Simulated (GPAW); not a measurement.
The system is Pd.

```
CELL_PARAMETERS angstrom
0.00000 1.94650 1.94650
1.94650 0.00000 1.94650
1.94650 1.94650 0.00000
ATOMIC_POSITIONS crystal
Pd 0.00000 0.00000 0.00000
```

```yaml
Program: GPAW 26.7.0
Task: relaxation of cell and atoms
Functional: RPBE
Dispersion: D3(BJ)
Potentials_or_basis: the program's PAW data sets (release 1.2.1) made for this functional
Cutoff: 600 eV
Basis: pw
k_mesh: 12 × 12 × 12
Occupations: fermi-dirac, width 0.05 eV
Spin: no spin polarisation
```

At the start: pressure -29.8 GPa; volume 14.75 Å³/atom.

Where does the relaxation end?

Over 4 steps the energy falls by 191.6 meV/atom and the volume is 12.96 Å³/atom (-12.1 %); space group Fm-3m (No. 225, to 0.05 Å).

The path:
```tsv
step	energy change (eV)	largest force (eV/Å)	pressure (GPa)	volume (Å³)
1	0.0000	0.0000	-29.80	14.75
2	-0.1897	0.0000	-3.64	13.11
3	-0.1915	0.0000	0.87	12.93
4	-0.1916	0.0000	-0.01	12.96
```

Final structure:
```
Pd
1.0
     0.00000    1.86448    1.86448
     1.86448    0.00000    1.86448
     1.86448    1.86448    0.00000
Pd
1
Direct
  0.00000 0.00000 0.00000
```

Caveat: the real-space grid changes only in steps as the cell moves; the volume moved by -12 % from the deposited cell, more than functionals usually miss; pairwise dispersion overbinds metals, which lowers pressure and volume.

Time and hardware: the RPBE+D3(BJ) cell relaxation behind this needed 37 s (wall time) on one thread of Arm Neoverse V1. The host was shared with other jobs.
